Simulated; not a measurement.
The system is SrTl.

```
Tl Sr
1.0
     4.03200    0.00000    0.00000
     0.00000    4.03200    0.00000
     0.00000    0.00000    4.03200
Tl Sr
1 1
Direct
  0.50000 0.50000 0.50000
  0.00000 0.00000 0.00000
```

Base run:

```yaml
Program: an electronic-structure code
Functional: PBE
Potentials_or_basis: built-in PAW
Cutoff: "420 eV (not typed: the program's choice for these potentials)"
k_mesh: 7 × 7 × 7
Occupations: fermi-dirac, width 0.05 eV
Spin: no spin polarisation
```

Its results: band gap on the k mesh none (metal or under the smearing width); pressure 1.5 GPa.

Task: After a change of settings the same cell gave: band gap on the k mesh none (metal or under the smearing width); pressure -2.1 GPa. Which change was it?
A. functional from PBE to PBEsol
B. functional from PBE to LDA
C. functional from PBE to BLYP
D. functional from PBE to RPBE

Result: B.

LDA binds more tightly than PBE, so the same cell stands under less pressure.

Caveats: spin-orbit coupling is left out, which moves the levels of the heavy elements; the PAW data sets come from PBE, with cores solved anew for the run's functional, which leaves a small shift of forces and pressure (some runs).

Time and hardware: 7 timed runs behind this (inputs of 2 atoms) needed 2.9 to 5.9 s of wall time each (median 3.5 s), on 2 threads of Intel Xeon at 2.7 GHz. For example: BLYP band structure, 2.9 s; RPBE band structure, 5.3 s. The times give a sense of scale, and aren't a controlled comparison. The hosts were shared, so the times are rough. The program was a development build.
